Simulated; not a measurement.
# MgO2 (Pa-3): notebook

The runs below take MgO2 through relaxation of cell and atoms, with r2SCAN, r2SCAN+D3(BJ), r2SCAN+D3(BJ)-ATM.

All numbers are computed with an electronic-structure code; they aren't measurements. Logs are shortened: lines on timing, memory, paths and dates and some standing lists are left out, and cuts for length are marked.

## (1) Starting point

Symmetry: Pa-3, No. 205, cubic system. Conventional cell: a = 4.829 Å, b = 4.829 Å, c = 4.829 Å, α = 90.00°, β = 90.00°, γ = 90.00°. Around Mg (site symmetry -3) lie 6 O at 2.07 Å. O (site symmetry 3) is surrounded by 1 O at 1.50 Å.

The cell is a database's computed one.

## (2) Relaxation of cell and atoms, r2SCAN

The input, input.yaml:

```yaml
crystal:
  lattice:
    - [4.82861247, 0.0, 0.0]
    - [0.0, 4.82861247, 0.0]
    - [0.0, 0.0, 4.82861247]
  atoms:
    - { symbol: Mg, position: [0.0, 0.0, 0.0] }
    - { symbol: Mg, position: [0.5, 0.0, 0.5] }
    - { symbol: Mg, position: [0.5, 0.5, 0.0] }
    - { symbol: Mg, position: [0.0, 0.5, 0.5] }
    - { symbol: O, position: [0.58942444, 0.91057556, 0.08942444] }
    - { symbol: O, position: [0.91057556, 0.08942444, 0.58942444] }
    - { symbol: O, position: [0.08942444, 0.58942444, 0.91057556] }
    - { symbol: O, position: [0.41057556, 0.41057556, 0.41057556] }
    - { symbol: O, position: [0.58942444, 0.58942444, 0.58942444] }
    - { symbol: O, position: [0.91057556, 0.41057556, 0.08942444] }
    - { symbol: O, position: [0.08942444, 0.91057556, 0.41057556] }
    - { symbol: O, position: [0.41057556, 0.08942444, 0.91057556] }
hamiltonian:
  xc: r2scan
  pseudopotentials: { kind: paw }
kpoints:
  mp_grid: { grid: [6, 6, 6] }
scf:
  occupations: { method: fermi_dirac, width: 0.05 }
output:
  forces: true
  stress: true
  eigenvalues: true
relax:
  f_tol: 0.01
  max_steps: 40
  cell: { stress_tol: 0.05 }
```

Potentials or basis: built-in PAW.

The run is started by

```bash
$ dft run input.yaml --threads 4 --pin off --max-ram 11264MiB --backend cpu --events-out ev --progress --plain --runs-dir out
```

The log of the run:

```text
Warning: RAYON_NUM_THREADS=4 ignored (pool sized by the plan → 4); use --threads N
Engine: dft, aarch64-unknown-linux-gnu
Pseudopotentials: kind: paw
Pseudopotential: Mg, paw, valence charge 10, recommended cutoff 500 eV (meta_gga), Mg.paw
Pseudopotential: O, paw, valence charge 6, recommended cutoff 500 eV (meta_gga), O.paw
Functional definition: r2SCAN
  parameter k0 = 0.174
  parameter k1 = 0.065
  parameter a1 = 4.9479
  exchange = r2scan_x(k0 = k0, k1 = k1, a1 = a1)
  correlation = r2scan_c
Crystal: 12 atoms, lattice volume = 112.582 Å³
Basis set: ecut = 500 eV, 2897 PW (Γ), exchange–correlation on 144×144×144 points (64 copies of the dense FFT grid, shifted against one another)
Bands: 56, of which v1, the nominal top of the filled ones, is band 44 counted from 1 (43 counted from 0)
Symmetry: 24 space group operations
Space group: Pa-3 (ITA 205), of the structure as read, at distance tolerance 4.8e-5 Å
k-points: 24 of 216
Non-local potential: Mg, projectors of the file, l = 0: 3, l = 1: 2, l = 2: 1
Non-local potential: O, projectors of the file, l = 0: 2, l = 1: 2, l = 2: 1
PAW form: soft (Blöchl's): semilocal exchange-correlation on the pseudo side does not see the compensation charge
PAW frozen core: Mg, regenerated for the run's functional (the file was generated under x = pbe(κ = 0.804, μ = 0.2195149727645171), c = pbe(β = 0.06672455060314922))
PAW frozen core: O, regenerated for the run's functional (the file was generated under x = pbe(κ = 0.804, μ = 0.2195149727645171), c = pbe(β = 0.06672455060314922))
PAW one-centre angular grid: Mg, 302 points (default); XC on 224 Gauss nodes
PAW one-centre angular grid: O, 302 points (default); XC on 160 Gauss nodes
Initial density: superposition of atomic densities (neutral atoms: chi_scale 0, normalization atom), corrected by the library's trained network
Initial wavefunctions: pseudopotential atomic-orbital guess
Functional: x = r2scan, c = r2scan; τ floored in thin density (d = 2e-4 eV/Å³)
SCF iter   1: F=—  HF=-12255.619228 eV  |F-HF|=—  |Δ(HF+E_count)|=         —  Δρ=8.99e-3  dr2=2.57e-2  dr2_τ=5.45e-1  ethr=1.77e-3  ⟨swp⟩=6.2  Hψ=5576  notcnv=0  defer=17
preconditioner: auto → Resta (q_TF=auto, 2.619 Å⁻¹)  ε∞=3.3  [insulator: Δε(μ)=4.618 eV  Ē_g=17.128 eV  σ=0.050 eV  W_gap=1.00  n_scr=32 (ndim 8)  ℏωp=26.2 eV  f_vac=0.000  D(μ)=0.00/eV (n_scr^D=0)  ε∞_Penn≈3.3]
SCF iter   2: F=—  HF=-12255.927048 eV  |F-HF|=—  |Δ(HF+E_count)|=   3.08e-1  Δρ=4.35e-3  dr2=8.54e-3  dr2_τ=9.12e-4  ethr=2.92e-5  ⟨swp⟩=2.0  Hψ=2716  notcnv=0  defer=189
SCF iter   3: F=—  HF=-12255.928960 eV  |F-HF|=—  |Δ(HF+E_count)|=   1.91e-3  Δρ=1.45e-3  dr2=9.97e-4  dr2_τ=1.79e-4  ethr=9.70e-6  ⟨swp⟩=2.9  Hψ=2262  notcnv=0  defer=189
SCF iter   4: F=—  HF=-12255.929283 eV  |F-HF|=—  |Δ(HF+E_count)|=   3.23e-4  Δρ=2.46e-4  dr2=6.93e-5  dr2_τ=6.15e-6  ethr=1.13e-6  ⟨swp⟩=1.0  Hψ=1155  notcnv=0  defer=189
SCF iter   5: F=—  HF=-12255.929299 eV  |F-HF|=—  |Δ(HF+E_count)|=   1.61e-5  Δρ=6.45e-5  dr2=3.60e-6  dr2_τ=3.68e-7  ethr=7.87e-8  ⟨swp⟩=2.8  Hψ=1840  notcnv=0  defer=189
SCF iter   6: F=-12255.929300 eV  HF=-12255.929300 eV  |F-HF|=6.81e-9  |Δ(HF+E_count)|=   9.68e-7  Δρ=8.73e-6  dr2=7.63e-8  dr2_τ=8.08e-9  ethr=1.14e-10  ⟨swp⟩=10.1  Hψ=7023  notcnv=0
SCF 1 converged in 6 iterations: F = -12255.929300 eV  dr2 = 7.63e-8
relax step   1: F+E_penalty+E_count = -12255.92929974 eV  Δ(F+E_penalty+E_count) = +0.000e0 eV  max|allowed force component| = 1.213e-1 eV/Å  Δτ_max = 0.0000 Å  P = +0.157 GPa  Ω = 112.582 Å³  (6 SCF iters, dr2 threshold 1.00e-7 eV, accepted)
Crystal: 12 atoms, lattice volume = 112.753 Å³
Initial density: handed on by an earlier stage of this run
Initial wavefunctions: those handed on with the density
iter 1 solved again at ethr=4.39e-7 eV; its pass at ethr=3.10e-3 eV (dr2=3.87e-4 eV) is discarded
SCF iter   1: F=—  HF=-12255.931560 eV  |F-HF|=—  |Δ(HF+E_count)|=         —  Δρ=1.34e-3  dr2=4.08e-4  dr2_τ=1.90e-3  ethr=4.39e-7  ⟨swp⟩=3.0  Hψ=4889  notcnv=0
preconditioner: auto → Resta (q_TF=auto, 2.618 Å⁻¹)  ε∞=3.3  [insulator: Δε(μ)=4.680 eV  Ē_g=17.086 eV  σ=0.050 eV  W_gap=1.00  n_scr=32 (ndim 8)  ℏωp=26.2 eV  f_vac=0.000  D(μ)=0.00/eV (n_scr^D=0)  ε∞_Penn≈3.3]
SCF iter   2: F=—  HF=-12255.932176 eV  |F-HF|=—  |Δ(HF+E_count)|=   6.17e-4  Δρ=6.50e-4  dr2=6.84e-5  dr2_τ=1.74e-5  ethr=4.39e-7  ⟨swp⟩=2.0  Hψ=1920  notcnv=0
SCF iter   3: F=—  HF=-12255.932234 eV  |F-HF|=—  |Δ(HF+E_count)|=   5.74e-5  Δρ=1.47e-4  dr2=4.72e-6  dr2_τ=8.87e-7  ethr=7.77e-8  ⟨swp⟩=2.6  Hψ=2052  notcnv=0
SCF iter   4: F=-12255.932238 eV  HF=-12255.932238 eV  |F-HF|=4.12e-8  |Δ(HF+E_count)|=   4.17e-6  Δρ=1.53e-5  dr2=1.88e-7  dr2_τ=1.31e-8  ethr=1.05e-9  ⟨swp⟩=6.2  Hψ=5472  notcnv=0
SCF 2 converged in 4 iterations: F = -12255.932238 eV  dr2 = 1.88e-7
relax step   2: F+E_penalty+E_count = -12255.93223803 eV  Δ(F+E_penalty+E_count) = -2.938e-3 eV  max|allowed force component| = 6.624e-2 eV/Å  Δτ_max = 0.0022 Å  P = +0.091 GPa  Ω = 112.753 Å³  energy of the carried Pulay correction = -1.220e-4 eV  (4 SCF iters, dr2 threshold 9.20e-7 eV, accepted)
Crystal: 12 atoms, lattice volume = 112.971 Å³
iter 1 solved again at ethr=6.61e-7 eV; its pass at ethr=3.10e-3 eV (dr2=5.82e-4 eV) is discarded
SCF iter   1: F=—  HF=-12255.932373 eV  |F-HF|=—  |Δ(HF+E_count)|=         —  Δρ=1.63e-3  dr2=6.15e-4  dr2_τ=2.80e-3  ethr=6.61e-7  ⟨swp⟩=3.0  Hψ=4930  notcnv=0
preconditioner: auto → Resta (q_TF=auto, 2.617 Å⁻¹)  ε∞=3.3  [insulator: Δε(μ)=4.716 eV  Ē_g=17.090 eV  σ=0.050 eV  W_gap=1.00  n_scr=32 (ndim 8)  ℏωp=26.1 eV  f_vac=0.000  D(μ)=0.00/eV (n_scr^D=0)  ε∞_Penn≈3.3]
SCF iter   2: F=—  HF=-12255.933288 eV  |F-HF|=—  |Δ(HF+E_count)|=   9.15e-4  Δρ=7.89e-4  dr2=1.03e-4  dr2_τ=2.56e-5  ethr=6.61e-7  ⟨swp⟩=2.0  Hψ=1920  notcnv=0
SCF iter   3: F=—  HF=-12255.933370 eV  |F-HF|=—  |Δ(HF+E_count)|=   8.19e-5  Δρ=1.81e-4  dr2=7.42e-6  dr2_τ=1.32e-6  ethr=1.17e-7  ⟨swp⟩=2.5  Hψ=2038  notcnv=0
SCF iter   4: F=—  HF=-12255.933376 eV  |F-HF|=—  |Δ(HF+E_count)|=   6.30e-6  Δρ=1.87e-5  dr2=2.98e-7  dr2_τ=1.96e-8  ethr=8.43e-9  ⟨swp⟩=2.0  Hψ=2017  notcnv=0
SCF iter   5: F=-12255.933376 eV  HF=-12255.933376 eV  |F-HF|=6.26e-9  |Δ(HF+E_count)|=   8.75e-8  Δρ=4.32e-6  dr2=1.37e-8  dr2_τ=9.80e-10  ethr=3.12e-10  ⟨swp⟩=6.1  Hψ=4614  notcnv=0
SCF 3 converged in 5 iterations: F = -12255.933376 eV  dr2 = 1.37e-8
relax step   3: F+E_penalty+E_count = -12255.93337636 eV  Δ(F+E_penalty+E_count) = -1.138e-3 eV  max|allowed force component| = 1.584e-3 eV/Å  Δτ_max = 0.0027 Å  P = +0.009 GPa  Ω = 112.971 Å³  energy of the carried Pulay correction = -2.759e-4 eV  (5 SCF iters, dr2 threshold 2.74e-7 eV, accepted)
Initial wavefunctions: pseudopotential atomic-orbital guess (no wavefunctions were taken with the density)
iter 1 solved again at ethr=4.00e-9 eV; its pass at ethr=3.10e-3 eV (dr2=3.52e-6 eV) is discarded
SCF iter   1: F=—  HF=-12255.933574 eV  |F-HF|=—  |Δ(HF+E_count)|=         —  Δρ=9.65e-6  dr2=2.19e-8  dr2_τ=3.30e-8  ethr=4.00e-9  ⟨swp⟩=4.0  Hψ=10238  notcnv=0
preconditioner: auto → Resta (q_TF=auto, 2.617 Å⁻¹)  ε∞=3.3  [insulator: Δε(μ)=4.712 eV  Ē_g=17.088 eV  σ=0.050 eV  W_gap=1.00  n_scr=32 (ndim 8)  ℏωp=26.1 eV  f_vac=0.000  D(μ)=0.00/eV (n_scr^D=0)  ε∞_Penn≈3.3]
SCF iter   2: F=—  HF=-12255.933574 eV  |F-HF|=—  |Δ(HF+E_count)|=   2.87e-7  Δρ=5.22e-6  dr2=8.19e-9  dr2_τ=2.69e-9  ethr=2.49e-11  ⟨swp⟩=2.0  Hψ=1736  notcnv=0
SCF iter   3: F=—  HF=-12255.933574 eV  |F-HF|=—  |Δ(HF+E_count)|=   7.50e-9  Δρ=7.08e-7  dr2=4.64e-10  dr2_τ=6.12e-11  ethr=9.31e-12  ⟨swp⟩=2.0  Hψ=1767  notcnv=0
SCF iter   4: F=-12255.933574 eV  HF=-12255.933574 eV  |F-HF|=9.09e-12  |Δ(HF+E_count)|=  5.46e-11  Δρ=2.70e-7  dr2=3.95e-11  dr2_τ=7.08e-12  ethr=1.00e-12  ⟨swp⟩=6.0  Hψ=4734  notcnv=0
SCF 4 converged in 4 iterations: F = -12255.933574 eV  dr2 = 3.95e-11
relax step   4: F+E_penalty+E_count = -12255.93357407 eV  Δ(F+E_penalty+E_count) = -1.977e-4 eV  max|allowed force component| = 1.587e-3 eV/Å  Δτ_max = 0.0000 Å  P = +0.008 GPa  Ω = 112.971 Å³  stress off target by 7.51e-3 GPa  SCF on the basis re-selected at this cell (its energy is not comparable with the rows above)  (4 SCF iters)
basis re-selected at this cell: Δ(F+E_penalty+E_count) = -1.977e-4 eV, ΔP = -0.001 GPa vs the last step (what re-selecting the basis moved, of the pressure what is left beyond the Pulay correction that the steps carried, after the strain that the cell walked since its last selection, with what the two solves' SCF thresholds leave and, on support functions, any second-order correction that the steps lacked; it is no measure of the basis error at this ecutwfc). This SCF's stress stands 7.51e-3 GPa from its target on what of the cell is left free (relax.cell.stress_tol is 5.00e-2 GPa) and its largest allowed force component is 1.59e-3 eV/Å (relax.f_tol is 1.00e-2 eV/Å): within both
SCF converged after 4 iterations
Free energy (F): -12255.933574 eV
Harris-Foulkes:  -12255.933574 eV  (|F-HF|=9.09e-12)
Internal energy: -12255.933574 eV  (E = F + TS)
E sigma→0 (E₀):  -12255.933574 eV
Fermi energy:    8.911278 eV
--- Per-component energies (eV) ---
  E_band       = -1416.702510
  E_kinetic    = 1717.348150
  E_local      = -8047.867050  (includes V_loc(G=0)·N_el)
  E_nonlocal   = 763.879328
  E_hartree    = 2777.627257
  E_xc         = -698.501051
  E_vxc        = -1008.762381  (∫ρ·V_xc dr)
  E_paw        = -2461.308170  (= ΣΔE_a)
  E_vpaw       = -462.537163  (= ΣTr[D̂ρ^β])
  E_aug_tail   = 0.008328  (compensation charges beyond the density's cutoff)
  E_vtau       = 65.973468  (kinetic-family band-sum trace: ∫τ·v_τ [+ j·A + Jᵃ·Aᵃ] dr)
  E_ewald      = -6306.760005
  E_core_change = -0.360360  (= ΣΔE_core)
  E_smearing   = -0.000000  (= −TS)
  E_closure    = 0.000000  (closes the sum)
  Σ components = -12255.933574   (vs F -12255.933574, Δ=0.00e0)
--- Forces (eV/Å), atoms counted from 1 ---
  atom   1  Mg    -0.00000000     0.00000000     0.00000000
  atom   2  Mg     0.00000000    -0.00000000    -0.00000000
  atom   3  Mg     0.00000000     0.00000000    -0.00000000
  atom   4  Mg    -0.00000000    -0.00000000    -0.00000000
  atom   5  O      0.00158726    -0.00158726     0.00158726
  atom   6  O     -0.00158726     0.00158726     0.00158726
  atom   7  O      0.00158726     0.00158726    -0.00158726
  atom   8  O     -0.00158726    -0.00158726    -0.00158726
  atom   9  O      0.00158726     0.00158726     0.00158726
  atom  10  O     -0.00158726    -0.00158726     0.00158726
  atom  11  O      0.00158726    -0.00158726    -0.00158726
  atom  12  O     -0.00158726     0.00158726    -0.00158726
  max |Σ_I F_I| component: 6.51e-18 eV/Å
--- Stress (GPa, compression-positive) ---
        0.007513      -0.000000       0.000000
       -0.000000       0.007513      -0.000000
       -0.000000      -0.000000       0.007513
  P = ⅓ Tr σ = 0.0075 GPa (0.075 kbar)
--- Band table (eV; the first three rows and the last of 24) ---
  k-point 0: bands = ["-68.7332", "-68.7316", "-68.7316", "-68.7316", "-33.8614", "-33.8614", "-33.8614", "-33.8545", "-33.8489", "-33.8489", "-33.8489", "-33.8463", "-33.8463", "-33.8405", "-33.8405", "-33.8405", "-15.5978", "-14.8141", "-14.8141", "-14.8141", "-8.9705", "-8.9705", "-8.9705", "-8.5648", "0.7385", "1.0856", "1.0856", "1.0856", "1.2966", "1.2966", "1.2966", "2.1906", "2.1906", "3.1899", "3.1899", "3.1899", "4.6990", "4.6990", "4.6990", "6.0954", "6.0954", "6.0954", "6.5833", "6.5833", "11.9606", "11.9606", "11.9606", "11.9826", "13.9577", "18.4347", "18.4347", "18.4347", "19.3606", "19.3606", "19.3606", "20.1971"]
  k-point 1: bands = ["-68.7331", "-68.7317", "-68.7316", "-68.7316", "-33.8606", "-33.8606", "-33.8602", "-33.8544", "-33.8497", "-33.8491", "-33.8484", "-33.8471", "-33.8461", "-33.8421", "-33.8411", "-33.8411", "-15.5455", "-14.8664", "-14.8079", "-14.8079", "-8.9715", "-8.9699", "-8.9528", "-8.6023", "0.5780", "0.6718", "0.9000", "1.0111", "1.4598", "1.5000", "1.7969", "2.0682", "2.2813", "3.0176", "3.0478", "3.2004", "4.8475", "4.9079", "4.9336", "6.0718", "6.0853", "6.1690", "6.4956", "6.5748", "11.6982", "11.8397", "11.9184", "11.9541", "14.4131", "18.2400", "18.3992", "18.4778", "19.1562", "19.1592", "19.4146", "20.1518"]
  k-point 2: bands = ["-68.7328", "-68.7320", "-68.7316", "-68.7316", "-33.8584", "-33.8583", "-33.8567", "-33.8543", "-33.8520", "-33.8496", "-33.8488", "-33.8473", "-33.8458", "-33.8454", "-33.8426", "-33.8424", "-15.4023", "-15.0096", "-14.7954", "-14.7953", "-8.9724", "-8.9697", "-8.8983", "-8.6970", "0.3407", "0.3425", "0.7459", "0.8605", "1.7008", "1.7784", "1.8799", "2.3016", "2.4428", "2.7433", "2.7669", "3.1544", "5.2410", "5.3334", "5.3687", "5.9934", "6.0128", "6.2118", "6.3223", "6.5395", "11.3821", "11.5704", "11.8432", "11.8837", "15.3346", "17.4007", "18.2747", "18.3982", "19.0519", "19.4280", "19.6970", "20.0168"]
  k-point 23: bands = ["-68.7320", "-68.7320", "-68.7320", "-68.7320", "-33.8654", "-33.8654", "-33.8654", "-33.8654", "-33.8443", "-33.8443", "-33.8443", "-33.8443", "-33.8421", "-33.8421", "-33.8421", "-33.8421", "-14.9444", "-14.9444", "-14.9444", "-14.9444", "-9.0165", "-9.0165", "-9.0165", "-9.0165", "1.0600", "1.0600", "1.0600", "1.0600", "1.0894", "1.0894", "1.0894", "1.0894", "3.1123", "3.1123", "3.1123", "3.1123", "5.8689", "5.8689", "5.8689", "5.8689", "6.0351", "6.0351", "6.0351", "6.0351", "11.8938", "11.8938", "11.8938", "11.8938", "16.9475", "16.9475", "16.9475", "16.9475", "19.0119", "19.0119", "19.0119", "19.0119"]
--- Relaxed structure (3 steps of the walk, 3 accepted, 1 SCFs on fresh bases) ---
  F+E_penalty+E_count = -12255.93357407 eV   max|allowed force component| = 1.587e-3 eV/Å   (the final SCF, on the basis selected at the relaxed cell)
  cell:  # Å, volume = 112.9709 Å³
    - [4.834173388097363, 3.5308715647099323e-34, 1.6049416203226962e-35]
    - [3.330253862169595e-34, 4.834173388097363, 0.0]
    - [1.6049416203226962e-35, 0.0, 4.834173388097363]
  atoms:
    - { symbol: Mg, position: [1.1226850148170061e-20, -1.496913353089338e-20, -3.742283382723367e-21] }
    - { symbol: Mg, position: [0.5, -1.4969133530893407e-20, 0.5] }
    - { symbol: Mg, position: [0.5, 0.5, -3.742283382723341e-21] }
    - { symbol: Mg, position: [1.1226850148170055e-20, 0.5, 0.5] }
    - { symbol: O, position: [0.588830145278042, 0.911169854721958, 0.08883014527804194] }
    - { symbol: O, position: [0.911169854721958, 0.08883014527804194, 0.588830145278042] }
    - { symbol: O, position: [0.08883014527804194, 0.588830145278042, 0.911169854721958] }
    - { symbol: O, position: [0.41116985472195805, 0.41116985472195805, 0.41116985472195805] }
    - { symbol: O, position: [0.588830145278042, 0.588830145278042, 0.588830145278042] }
    - { symbol: O, position: [0.911169854721958, 0.41116985472195805, 0.08883014527804194] }
    - { symbol: O, position: [0.08883014527804194, 0.911169854721958, 0.41116985472195805] }
    - { symbol: O, position: [0.41116985472195805, 0.08883014527804194, 0.911169854721958] }
```

Wall time 14 s (4 threads of Arm Neoverse V2, shared host); peak memory 0.71 GiB.

What came out:

```yaml
Free_energy: -12255.9336 eV
Relaxed_volume: 9.41 Å³/atom
Relaxed_cell: a = 4.834 Å, b = 4.834 Å, c = 4.834 Å, α = 90.00°, β = 90.00°, γ = 90.00°
Space_group_after_relaxing_to_0.05_Å: Pa-3 (No. 205)
Energy_gained_by_relaxing: 0.4 meV/atom
Ionic_steps: 4
Pressure_after_relaxing: 0.0 GPa
Band_gap_on_the_k_mesh: 4.71 eV, indirect (least direct gap 4.84 eV)
```

Forces in eV/Å, atoms in the order of the input:
```
Mg   0.000  0.000  0.000
Mg   0.000  0.000  0.000
Mg   0.000  0.000  0.000
Mg   0.000  0.000  0.000
O    0.002 -0.002  0.002
O   -0.002  0.002  0.002
O    0.002  0.002 -0.002
O   -0.002 -0.002 -0.002
O    0.002  0.002  0.002
O   -0.002 -0.002  0.002
O    0.002 -0.002 -0.002
O   -0.002  0.002 -0.002
```

Step by step:
```tsv
step	energy change (eV)	largest force (eV/Å)	volume (Å³)
1	0.0000	0.2101	112.58
2	-0.0029	0.1147	112.75
3	-0.0041	0.0027	112.97
4	-0.0043	0.0027	112.97
```

Final structure:
```
Mg O
1.0
     4.83417    0.00000    0.00000
     0.00000    4.83417    0.00000
     0.00000    0.00000    4.83417
Mg O
4 8
Direct
  0.00000 0.00000 0.00000
  0.50000 0.00000 0.50000
  0.50000 0.50000 0.00000
  0.00000 0.50000 0.50000
  0.58883 0.91117 0.08883
  0.91117 0.08883 0.58883
  0.08883 0.58883 0.91117
  0.41117 0.41117 0.41117
  0.58883 0.58883 0.58883
  0.91117 0.41117 0.08883
  0.08883 0.91117 0.41117
  0.41117 0.08883 0.91117
```

Levels at points of the mesh, in eV from the valence-band top:
```csv
k point,band 42,band 43,band 44,band 45,band 46,band 47
"(0.00, 0.00, 0.00)",-0.49,0.00,0.00,5.38,5.38,5.38
"(0.00, 0.00, -0.50)",-0.70,-0.13,-0.13,4.77,4.77,5.24
"(0.00, -0.50, -0.50)",-0.49,-0.49,-0.49,5.00,5.00,5.00
"(-0.50, -0.50, -0.50)",-0.55,-0.55,-0.55,5.31,5.31,5.31
```

Caveat: the plane-wave basis is chosen anew once the cell has moved, so the energies of steps on either side of that aren't comparable; the PAW data sets come from PBE, with cores solved anew for the run's functional, which leaves a small shift of forces and pressure. r2SCAN opens gaps a little over a GGA but as a rule still falls short of measured ones.

(Continued in part 2 of 2.)
